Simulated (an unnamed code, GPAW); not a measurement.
# Fitting the PBEsol energy curve of Ti3Nb

```cif
data_structure
_symmetry_space_group_name_H-M 'P 1'
_symmetry_Int_Tables_number 1
_cell_length_a 4.1334
_cell_length_b 4.1334
_cell_length_c 4.1334
_cell_angle_alpha 90.000
_cell_angle_beta 90.000
_cell_angle_gamma 90.000
_cell_volume 70.62
loop_
_atom_site_label
_atom_site_type_symbol
_atom_site_fract_x
_atom_site_fract_y
_atom_site_fract_z
_atom_site_occupancy
Nb1 Nb 0.00000 0.00000 0.00000 1
Ti1 Ti 0.50000 0.50000 0.00000 1
Ti2 Ti 0.50000 0.00000 0.50000 1
Ti3 Ti 0.00000 0.50000 0.50000 1
```

The cell comes from a database or a generator and needn't be the stable form of this composition.

The cell was scaled at fixed shape and fractions and run with the unnamed code, all-electron LAPW, scalar-relativistic; PBEsol, k mesh 7 × 7 × 7 on the cell of 4 atoms, fermi-dirac occupations of 0.05 eV, no spin polarisation, no spin-orbit coupling. Energies are those that the program minimises, any entropy of the smearing included. For a metal such a mesh isn't converged to the digits shown.

```tsv
V (Å³/atom)	energy over the lowest row (meV/atom)
16.5959	2.71
16.9490	0.00
17.3021	3.21
17.6552	?
18.0083	25.28
18.3614	43.23
18.7145	65.24
```

Fit the third-order Birch-Murnaghan form, give V0, B0 and B′, and predict the energy left open.

With y = (V0/V)^(2/3), E = E0 + (9 V0 B0/16) [(y - 1)³ B′ + (y - 1)² (6 - 4y)]. Least squares through the rows shown give V0 = 16.9286 Å³/atom, E0 = -0.01 meV, B0 = 129.2 GPa (1 eV/Å³ = 160.218 GPa) and B′ = 3.52, with a largest miss of 0.01 meV. At V = 17.6552 the form with these constants gives 11.79 meV; the run gave 11.80 meV an atom. Other set-ups at this level, from all their volumes (Å³/atom, GPa): GPAW, PAW data sets generated for this functional: V0 16.974, B0 129.3.

Wall-clock times with 4 atoms in the input: PBEsol equation of state in the unnamed code, 46 s on 2 threads of Arm Neoverse V2. The hosts were shared, and the unnamed code was a development build.
